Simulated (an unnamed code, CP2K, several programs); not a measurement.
# Many methods on one cell: Y2Ti2S2O5 (I4/mmm)

An 11-atom cell of Y2Ti2S2O5 (I4/mmm) from a materials database, relaxed with r2SCAN in the unnamed code, was computed with several methods. It is tetragonal, I4/mmm (No. 139); a = 3.770 Å, c = 22.960 Å in the conventional setting, 14.83 Å³ an atom. Y has 4 O at 2.43 Å and 5 S at 2.81–2.97 Å; Ti has 5 O at 1.80–1.94 Å and 1 S at 2.90 Å; S has 5 Y at 2.81–2.97 Å and 1 Ti at 2.90 Å; O has 2 Ti at 1.80 Å; O has 2 Ti at 1.94 Å and 2 Y at 2.43 Å. Calculated for a static, non-magnetic cell.

```cif
data_structure
_symmetry_space_group_name_H-M 'I4/mmm'
_symmetry_Int_Tables_number 139
_cell_length_a 3.7700
_cell_length_b 3.7700
_cell_length_c 22.9597
_cell_angle_alpha 90.000
_cell_angle_beta 90.000
_cell_angle_gamma 90.000
_cell_volume 326.33
loop_
_atom_site_label
_atom_site_type_symbol
_atom_site_symmetry_multiplicity
_atom_site_Wyckoff_symbol
_atom_site_fract_x
_atom_site_fract_y
_atom_site_fract_z
_atom_site_occupancy
Y1 Y 4 e 0.50000 0.50000 0.16610 1
Ti1 Ti 4 e 0.50000 0.50000 0.42168 1
S1 S 4 e 0.50000 0.50000 0.29531 1
O1 O 2 a 0.00000 0.00000 0.00000 1
O2 O 8 g 0.00000 0.50000 0.40088 1
```

Gaps and times are for a single point on this cell; volume and bulk modulus come from each method's own relaxation or energy curve at fixed shape, which is too stiff where a cell has free coordinates or axes. Times are rough, from shared hosts (Arm Neoverse V2), and each method has its own mesh and cell size. A double dagger marks a value from a curve with shape and coordinates held. Gaps from k meshes are read at a limited set of points (mesh, symmetry points, PBE's band edges), so each method's own least gap may be somewhat smaller. Minimal bases can be far off for gaps. d marks a direct gap, i an indirect one (no mark: not told apart), a dash a value that wasn't computed or didn't pass its checks.

```json
{"method": "light PBE (260 eV and a coarse mesh)", "kind": "light plane-wave", "gap (eV)": "0.83 d", "own volume (Å³/atom)": "–", "bulk modulus (GPa)": "–", "atoms computed": "11", "processor time": "4.6 s"}
{"method": "PBE", "kind": "semilocal", "gap (eV)": "0.84 d", "own volume (Å³/atom)": "15.04", "bulk modulus (GPa)": "147‡", "atoms computed": "11", "processor time": "53 s"}
{"method": "r2SCAN", "kind": "semilocal", "gap (eV)": "1.14 d", "own volume (Å³/atom)": "14.83", "bulk modulus (GPa)": "159‡", "atoms computed": "11", "processor time": "110 s"}
{"method": "PBE/SZV (CP2K)", "kind": "small basis", "gap (eV)": "0.10 d", "own volume (Å³/atom)": "14.65‡", "bulk modulus (GPa)": "172‡", "atoms computed": "11", "processor time": "–"}
{"method": "PBE/DZVP (CP2K)", "kind": "small basis", "gap (eV)": "0.78 d", "own volume (Å³/atom)": "–", "bulk modulus (GPa)": "–", "atoms computed": "11", "processor time": "–"}
```

Against r2SCAN (1.14 eV) and with closed or daggered gaps left aside, the nearest gap at the points sampled is that of PBE (-0.30 eV) and the farthest that of PBE/SZV (CP2K) (-1.04 eV). r2SCAN is only a yardstick of convenience: semilocal gaps usually lie below measured ones, which GLLB-SC and hybrids aim to mend.

Volumes against r2SCAN's: PBE +1.4 %.

Runs without a result: GLLB-SC (GPAW) (single point).
